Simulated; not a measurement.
Field gradients of KCSN from run to run

Cell of run 1: an entry of the Crystallography Open Database (COD).

Space group Pbcm (No. 57); a = 6.6600, b = 6.6350, c = 7.5800 Å.

| site | Wyckoff | site symmetry | x | y | z |
| --- | --- | --- | --- | --- | --- |
| K | 4c | 2.. | 0.2120 | 0.7500 | 0.0000 |
| C | 4d | ..m | 0.2050 | 0.2800 | 0.7500 |
| S | 4d | ..m | 0.3850 | 0.0950 | 0.7500 |
| N | 4d | ..m | 0.0800 | 0.4000 | 0.7500 |

One atom of each set is listed.

Relaxed positions (PBE, cell held):

K (0.1985, 0.7500, 0.0000)
C (0.2318, 0.2881, 0.7500)
S (0.3998, 0.1084, 0.7500)
N (0.1092, 0.4184, 0.7500)

All runs are DFT with the program (plane waves and PAW, scalar-relativistic unless spin–orbit coupling is named, Γ-centred meshes, Fermi–Dirac smearing where given) in this cell.

Run 1: PBE, atoms as given; 420 eV, 4×4×4 k-points, smearing 0.02 eV.
Run 2: PBE, atoms relaxed; 420 eV, 4×4×4 k-points, smearing 0.02 eV.
Run 3: r2SCAN, at the relaxed atoms; 500 eV, 4×4×4 k-points, smearing 0.02 eV.

```csv
run,K V_zz (η),S V_zz (η),N V_zz (η)
1,1.39 (0.94),27.1 (0.00),-5.74 (0.03)
2,?,?,?
3,-0.43 (0.13),22.1 (0.00),-4.30 (0.02)
```

V_zz in 10²¹ V/m²; 3 of the 4 sets of like atoms are followed.

(1) Estimate the row of run 2.

## Answers

(1) K: -0.39 (0.08); S: 21.8 (0.02); N: -4.29 (0.04). It lies nearest to run 3, from whose tensors on these sites it differs by 0.36 at most (largest principal value of the difference, on S). Taken one at a time, the positions of the atoms (as given or relaxed) move the tensors on these sites by up to 5.34 (largest principal value of the change, on S), the functional (r2SCAN with its higher cutoff) by 0.36 (S). On some sites the largest principal value moves to another axis from run to run, and the sign of V_zz can flip with it.

The database positions were far from equilibrium, so the relaxed structure may not be the compound's real one. In runs 1, 3 the atoms aren't at the calculated equilibrium (largest force 5.4, 0.82 eV/Å). Run 1: The database positions are far from the calculated equilibrium, so these values describe the entry as written and may be far from the real compound's.

Time and hardware: 3 timed runs behind this (inputs of 16 atoms) took 72 s to 4.6 min of wall time each, on one thread of Intel Xeon Platinum 8488C (Sapphire Rapids). Launch command: `dft run input.yaml --threads 1 --pin off --max-ram 2560MiB --backend cpu --events-out ev --progress --plain --runs-dir out`. The hosts were shared with other jobs. The program was a development build.
